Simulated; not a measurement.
Two states of Ba2NiWO6

```
Ba W Ni O
1.0
     0.00000    4.06319    4.06319
     4.06319    0.00000    4.06319
     4.06319    4.06319    0.00000
Ba W Ni O
2 1 1 6
Direct
  0.25000 0.25000 0.25000
  0.75000 0.75000 0.75000
  0.00000 0.00000 0.00000
  0.50000 0.50000 0.50000
  0.75300 0.24700 0.24700
  0.24700 0.75300 0.24700
  0.24700 0.75300 0.75300
  0.75300 0.24700 0.75300
  0.24700 0.24700 0.75300
  0.75300 0.75300 0.24700
```

Method: PBE, with U_eff = 6.15 eV on Ni d (all-electron-ortho-atomic projectors); PAW, plane waves to 420 eV, 5×5×5 Γ-centred mesh, fermi-dirac occupations (width 0.0793 eV), atoms fixed.

State A: no moments (no spin polarisation). State B: Ni4 down (collinear spin).

**Question.** Which state is lower, and how do they differ?

**Answer.** State B is lower by 270.8 meV an atom at zero smearing; in free energy at this smearing B lies -266.6 meV an atom from A.

```tsv
state	free energy (meV/atom)	largest moment in a small sphere (μB)	net moment (μB/cell)	gap on mesh (eV)	pressure (GPa)	largest force (eV/Å)
A	266.6	0.00	0.00	metal	-4.5	2.00
B	0.0	1.72	2.00	2.49	-3.2	2.33
```

Origin: a database entry at a rescaled volume. Caveats: no spin-orbit coupling, which can shift this gap by tenths of an eV; forces this large suggest misplaced atoms in the database entry; atoms or cell far from equilibrium; gaps of Fe, Co and Ni magnets come out low on these datasets; the Fermi level lies in a narrow band between gaps, which spin or distortion may split.

Run times: of two timed runs behind this (inputs of 10 atoms), the shorter needed 32 s of wall time and the longer 48 s, on 2 threads (processor not recorded). The program was a development build.
